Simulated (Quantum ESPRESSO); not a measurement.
Crystal: NdN.

```xyz
2
Lattice="0.0000 2.5660 2.5660 2.5660 0.0000 2.5660 2.5660 2.5660 0.0000" Properties=species:S:1:pos:R:3 pbc="T T T"
Nd    2.5660    2.5660    2.5660
N     0.0000    0.0000    0.0000
```

Base run:

| Quantity | Value |
| --- | --- |
| Program | Quantum ESPRESSO 7.5 |
| Functional | PBEsol |
| Potentials or basis | SSSP 1.3 efficiency PBE |
| Cutoff | 816 eV |
| Density cutoff | 6531 eV |
| k mesh | 9 × 9 × 9 |
| Occupations | fermi-dirac, width 0.05 eV |
| Spin | collinear spin, ferromagnetic start |
| Starting moments | [3.0, 0.0] μB |
| Hubbard terms | Nd f U = 8 eV |

Its results: band gap on the k mesh none (metal or under the smearing width); pressure -0.9 GPa; net moment 2.99 μB per cell; site moments Nd +2.93; N -0.11 μB.

Question: After a change of settings the same cell gave: band gap on the k mesh none (metal or under the smearing width); pressure -2.0 GPa; net moment 2.99 μB per cell; site moments Nd +2.93; N -0.11 μB. Which change was it?
A. hubbard terms from Nd f U = 8 eV to Nd f U = 3 eV
B. hubbard terms from Nd f U = 8 eV to Nd f U = 6 eV
C. hubbard terms from Nd f U = 8 eV to none; hubbard projectors from atomic to ortho-atomic

Answer: B.

Caveats: the potentials were made for another functional, which shifts forces and pressure; the magnetic or orbital state may not be the lowest; spin-orbit coupling is left out, which moves the levels of the heavy elements.

Runs at the PBE level aren't shown here.

Wall times with 2 atoms in the input: PBEsol single point, 1.7 min; PBEsol+U single point (7 runs), 79 s to 2.5 min each. They ran on one thread of Intel Xeon 6975P-C (Granite Rapids). Launch command of the longest: `OMP_NUM_THREADS=1 pw.x -in pw.in > pw.out`. The times give a sense of scale, and aren't a controlled comparison. The hosts were shared, so the times are rough.
